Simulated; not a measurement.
**A run on HgTe that went wrong**

The input below was meant for crystalline HgTe, with PBEsol, plane waves and PAW.

```yaml
crystal:
  lattice:
    - [4.6554375016, 0.0, 0.0]
    - [-2.3277187508, 4.0317271421, 0.0]
    - [0.0, 0.0, 10.42318864]
  atoms:
    - { symbol: Hg, position: [0.31614153, 0.31614153, 0.0] }
    - { symbol: Hg, position: [0.0, 0.68385847, 0.6666666667] }
    - { symbol: Hg, position: [0.68385847, 0.0, 0.3333333333] }
    - { symbol: Te, position: [0.48557095, 0.48557095, 0.5] }
    - { symbol: Te, position: [0.0, 0.51442905, 0.1666666667] }
    - { symbol: Te, position: [0.51442905, 0.0, 0.8333333333] }
basis:
  ecutwfc: 420
kpoints:
  mp_grid: { grid: [6, 6, 4] }
hamiltonian:
  xc: pbesol
scf:
  occupations: { method: gaussian, width: 0.02 }
output:
  forces: true
  stress: true
  eigenvalues: true
magnetization:
  spin_orbit: true
```

Command:

```bash
dft run input.yaml --threads 1 --pin off --max-ram 2560MiB --backend cpu --events-out ev --progress --plain --runs-dir out
```

The program printed:

```text
Error: inconsistent input (magnetization.spin_orbit, magnetization.noncollinear): true requires noncollinear: true — spin–orbit coupling acts on 2-spinor wavefunctions; set both flags
```

Problem. Name the fault and the cure.

Solution. The fault is spin-orbit coupling without non-collinear spin. The coupling acts on two-component spinors. The cure is the spin-orbit key removed, as no coupling was intended (to keep it, non-collinear spin must be switched on).

Mended input, as a difference:

```diff
-magnetization:
-  spin_orbit: true
```

The mended run converges, with a pressure of -1.70 GPa, a largest force of 0.032 eV/Å, a gap on the mesh of 0.61 eV.

Time of the mended run: 34 s on 1 thread of Intel(R) Xeon(R) Platinum 8259CL CPU @ 2.50GHz (Skylake/Cascade Lake) (shared host), peak memory 0.57 GiB.

This form isn't the usual stable structure of the compound.